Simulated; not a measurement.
RbBaPS4 — field gradients at the nuclei

The cell is a computed structure from the Materials Project (it need not be an observed phase), atoms as given.

```xyz
28
Lattice="11.7277 0.0000 0.0000 0.0000 6.8325 0.0000 0.0000 0.0000 10.2143" Properties=species:S:1:pos:R:3 pbc="T T T"
Rb   10.7392    1.7081    8.6392
Rb    4.8753    1.7081    6.6822
Rb    0.9885    5.1244    1.5751
Rb    6.8523    5.1244    3.5321
Ba    9.9806    1.7081    4.0289
Ba    4.1168    1.7081    1.0782
Ba    1.7470    5.1244    6.1853
Ba    7.6109    5.1244    9.1361
P     8.0226    1.7081    1.0966
P     2.1587    1.7081    4.0105
P     3.7051    5.1244    9.1176
P     9.5689    5.1244    6.2038
S     9.1960    3.3784    1.1786
S     3.3321    0.0378    3.9285
S     2.5317    6.7947    9.0356
S     8.3955    3.4541    6.2858
S     2.5317    3.4541    9.0356
S     8.3955    6.7947    6.2858
S     9.1960    0.0378    1.1786
S     3.3321    3.3784    3.9285
S     6.8198    1.7081    2.7722
S     0.9560    1.7081    2.3349
S     4.9079    5.1244    7.4421
S    10.7717    5.1244    7.8793
S     6.9220    1.7081    9.5636
S     1.0582    1.7081    5.7578
S     4.8056    5.1244    0.6507
S    10.6695    5.1244    4.4564
```

Atom numbers follow the list; atoms alike are taken as one site, whose name carries the number of the first.

Method: Kohn–Sham DFT, r2SCAN, plane waves and PAW, scalar-relativistic, 500 eV cutoff, Γ-centred 3×4×3 k-points, Fermi–Dirac smearing 0.02 eV.

C_Q = eQV_zz/h, which is 24.18 MHz for Q = 1 b and V_zz = 10²¹ V/m²; η = (V_xx − V_yy)/V_zz. Directions are in the Cartesian axes of the cell vectors above, for the atom listed; none is given where the gradient is under 0.02 or η is above 0.95.

**Question.** Which values are expected at the nuclei?

**Answer.** 

| site | first atom | first shell | V_zz (10²¹ V/m²) | η | direction of V_zz (x, y, z) |
| --- | --- | --- | --- | --- | --- |
| Rb | 1 | 11 S at 3.50–4.37 Å; also 3 P at 3.81–4.36 Å | -3.03 | 0.80 | 0.00 1.00 0.00 |
| Ba | 5 | 9 S at 3.19–3.51 Å | -5.42 | 0.48 | -0.71 0.00 0.71 |
| P | 9 | 4 S at 2.04–2.07 Å | 0.56 | 0.64 | 0.38 0.00 0.93 |
| S13 | 13 | 1 P at 2.04 Å; also 1 Ba at 3.26 Å | 18.27 | 0.15 | 0.58 0.82 0.05 |
| S21 | 21 | 1 P at 2.06 Å; also 1 Ba at 3.19 Å | 18.87 | 0.18 | -0.55 0.00 0.83 |
| S25 | 25 | 1 P at 2.07 Å; also 1 Ba at 3.30 Å | 18.31 | 0.04 | 0.52 0.00 0.86 |

At S13, S21 and S25 V_zz points along its bond to P (within 3°) in each case.

Without spin–orbit coupling (the program notes it for Ba and Rb) the gradients can shift by some per cent, and by up to a factor of two, as the program warns.

The run took 5.9 min of wall time (3 min of CPU time) and 2.4 GiB at its peak, on 1 thread of Intel Xeon Platinum 8488C (Sapphire Rapids) (x86_64; 16 cores open to the job, memory cap 2.5 GiB, no GPU), a shared host with a load of 0.3 a core.
